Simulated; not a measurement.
The system is CrB2.

```
Cr B
1.0
     2.97000    0.00000    0.00000
    -1.48500    2.57210    0.00000
     0.00000    0.00000    3.07000
Cr B
1 2
Cartesian
  0.0000 0.0000 0.0000
  1.4850 0.8574 1.5350
  0.0000 1.7147 1.5350
```

* Program: an electronic-structure code
* Task: relaxation of cell and atoms
* Functional: PBEsol
* Dispersion: D4
* Potentials or basis: built-in PAW
* Cutoff: 420 eV (not typed: the program's choice for these potentials)
* k mesh: 10 × 10 × 9
* Occupations: fermi-dirac, width 0.05 eV
* Spin: collinear spin, ferromagnetic start
* Starting moments: [3.0, 0.0, 0.0] μB

At the start: volume 7.82 Å³/atom.

Task: How do energy, volume and symmetry change on relaxing?

Result: It ends after 10 steps and the volume is 7.22 Å³/atom (-7.6 %); space group P6/mmm (No. 191, to 0.05 Å); moment 0.45 μB per cell.

The path:
```
step  energy change (eV)  largest force (eV/Å)  volume (Å³)
   1              0.0000                0.0000        23.45
   2             -0.0741                0.0000        22.57
   3             -0.1032                0.0000        21.70
   4             -0.1058                0.0000        21.65
   5             -0.1080                0.0000        21.67
   6             -0.1080                0.0000        21.68
   7             -0.1080                0.0000        21.67
   8             -0.1064                0.0000        21.67
   9             -0.1064                0.0000        21.67
  10             -0.1064                0.0000        21.67
```

Final structure:
```
Cr B
1.0
     2.95481    0.00000    0.00000
    -1.47740    2.55894    0.00000
     0.00000    0.00000    2.86545
Cr B
1 2
Direct
  0.00000 0.00000 0.00000
  0.66667 0.33333 0.50000
  0.33333 0.66667 0.50000
```

Caveat: the plane-wave basis is chosen anew once the cell has moved, so the energies of steps on either side of that aren't comparable; a cell with one magnetic atom can't hold antiferromagnetic order, which such compounds often take; pairwise dispersion overbinds metals, which lowers pressure and volume; the PAW data sets come from PBE, with cores solved anew for the run's functional, which leaves a small shift of forces and pressure.

The PBEsol+D4 cell relaxation behind this (3 atoms in its input) took 8.5 s of wall time on 2 threads of AMD EPYC 9R45 (Zen 5), with a peak memory of 0.46 GiB. The command was `dft run input.yaml --threads 2 --pin off --max-ram 5632MiB --backend cpu --events-out ev --progress --plain --runs-dir out`. The host was shared with other jobs. The program was a development build.
